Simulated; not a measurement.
Runs of the program on Ge2Mo. It takes space group I4/mmm (No. 139, tetragonal). The conventional cell has a = 3.320 Å, b = 3.320 Å, c = 8.186 Å, α = 90.00°, β = 90.00°, γ = 90.00°. Around Mo (site symmetry 4/mmm) lie 10 Ge at 2.70 to 2.77 Å. Ge (site symmetry 4mm) is surrounded by 5 Ge at 2.65 to 2.76 Å and 5 Mo at 2.70 to 2.77 Å. The cell comes from a database or a generator and needn't be the stable form of this composition.

```tsv
level	U	hubbard projectors	double counting	gap on the mesh (eV)	pressure (GPa)	largest force (eV/Å)
PBEsol+U	Mo d U = 1 eV	ortho-atomic (the default)	fll (the default)	none	(b)	-
PBEsol+U	Mo d U = 5 eV	ortho-atomic (the default)	fll (the default)	none	-2.7	0.25
PBEsol	-	-	-	none	-2.3	0.06
PBEsol+U	Mo d U = 4 eV	ortho-atomic (the default)	fll (the default)	none	-2.9	0.18
PBEsol+U	Mo d U = 2 eV	ortho-atomic (the default)	fll (the default)	none	-2.7	0.06
PBEsol+U	Mo d U = 6 eV	ortho-atomic (the default)	fll (the default)	none	-2.3	0.33
PBEsol+U	Mo d U = 3 eV	ortho-atomic (the default)	fll (the default)	none	-2.9	0.12
PBEsol+U	Mo d U = 8 eV	ortho-atomic (the default)	fll (the default)	none	0.2	(a)
```

Alike in all rows: task projected density of states; potentials or basis built-in PAW; no spin polarisation; cell as given; k mesh 11 × 11 × 11; cutoff (eV) 420; smearing fermi-dirac 0.05 eV.

**Question.** Fill in the values left out.

**Answer.** (a) 0.55; (b) -2.5.

Caveats: the PAW data sets come from PBE, with cores solved anew for the run's functional, which leaves a small shift of forces and pressure; U without spin polarisation on a metal has little footing (some runs); the U is typed as a test and isn't derived for this compound (some runs).

A k mesh can miss the band edges, and the runs leave out spin-orbit coupling on Ge, Mo.

A gap of «none» marks a metal or a gap under the smearing width.

Run times: 8 timed runs behind this (inputs of 3 atoms) took 24 to 34 s of wall time each (median 33 s), on 2 threads of Intel Xeon at 2.5 GHz (Skylake/Cascade Lake). Launch command: `dft run input.yaml --threads 2 --pin off --max-ram 5632MiB --backend cpu --events-out ev --progress --plain --runs-dir out`. The hosts were shared with other jobs. The program was a development build.
